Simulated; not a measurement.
**TiH2: a tetragonal deformation path**

The task here is to estimate one member of a computed series from the others.

Method: DFT PBEsol, scalar-relativistic, plane waves, PAW.

### The starting structure

The structure is tetragonal, space group I4/mmm (No. 139). The conventional cell has a = 3.193 Å, b = 3.193 Å, c = 4.267 Å, α = 90.00°, β = 90.00°, γ = 90.00°. Ti (site symmetry 4/mmm) has 8 H at 1.92 Å in its first shell of neighbours. H (site symmetry -4m2) has 4 Ti at 1.92 Å in its first shell of neighbours.

Coordinates:

```cif
data_structure
_symmetry_space_group_name_H-M 'I4/mmm'
_symmetry_Int_Tables_number 139
_cell_length_a 3.1930
_cell_length_b 3.1930
_cell_length_c 4.2670
_cell_angle_alpha 90.000
_cell_angle_beta 90.000
_cell_angle_gamma 90.000
_cell_volume 43.50
loop_
_atom_site_label
_atom_site_type_symbol
_atom_site_symmetry_multiplicity
_atom_site_Wyckoff_symbol
_atom_site_fract_x
_atom_site_fract_y
_atom_site_fract_z
_atom_site_occupancy
Ti1 Ti 2 a 0.00000 0.00000 0.00000 1
H1 H 4 d 0.00000 0.50000 0.25000 1
```

No relaxation comes first: the listed cell is the starting point.

Set-up of the first run:

File input.yaml:

```yaml
crystal:
  lattice:
    - [-1.5965, 1.5965, 2.1335]
    - [1.5965, -1.5965, 2.1335]
    - [1.5965, 1.5965, -2.1335]
  atoms:
    - { symbol: Ti, position: [0.0, 0.0, 0.0] }
    - { symbol: H, position: [0.75, 0.25, 0.5] }
    - { symbol: H, position: [0.25, 0.75, 0.5] }
basis:
  ecutwfc: 420
kpoints:
  mp_grid: { grid: [24, 24, 24] }
hamiltonian:
  xc: pbesol
scf:
  occupations: { method: gaussian, width: 0.15 }
output:
  forces: true
  stress: true
  eigenvalues: true
  write_density: true
  write_potential: true
  elf: true
  volumetric_format: npy
```

Started as:

```console
$ dft run input.yaml --threads 1 --pin off --max-ram 2560MiB --backend cpu --events-out ev --progress --plain --runs-dir out
```

Among the steps run: The undisturbed cell; ρ = 0.850; ρ = 1.200; At ρ = 0.920; ρ = 1.100; Point ρ = 0.960; ρ = 1.050; At ρ = 0.800; ρ = 1.300.

One of the session's tables, all rows but one given; the rest of the session is left out.

Collected from the runs (energy zero: the undisturbed cell):

| ρ | ΔE (meV/atom) | pressure (GPa) |
| --- | --- | --- |
| 0.800 | 64.8 | -8.6 |
| 0.850 | ? | ? |
| 0.920 | 5.9 | -6.4 |
| 0.960 | 1.0 | -5.9 |
| 1.000 | 0.0 | -5.5 |
| 1.050 | 0.4 | -5.3 |
| 1.100 | 0.2 | -5.4 |
| 1.200 | 6.3 | -6.0 |
| 1.300 | 33.0 | -6.7 |

Estimate the missing values for ρ = 0.850.

Worked estimate for «ΔE (meV/atom)». A straight line through the neighbours (0.800, 64.8) and (0.920, 5.9) gives 64.8 + (5.9 − 64.8) × (0.850 − 0.800) / (0.920 − 0.800) = 40.3; a parabola fitted to 3 rows on both sides gives 32.2.

As computed: ΔE (meV/atom): 30.2; pressure (GPa): -7.7. In «ΔE (meV/atom)» the line misses by +10.1 and the parabola by +2.0.

Run times: 9 of the runs behind this (PBEsol single point; inputs of 3 atoms) took 15 to 24 s of wall time each (median 16 s), on one thread of Arm Neoverse V1. The hosts were shared, so the times are rough. The program was a development build.
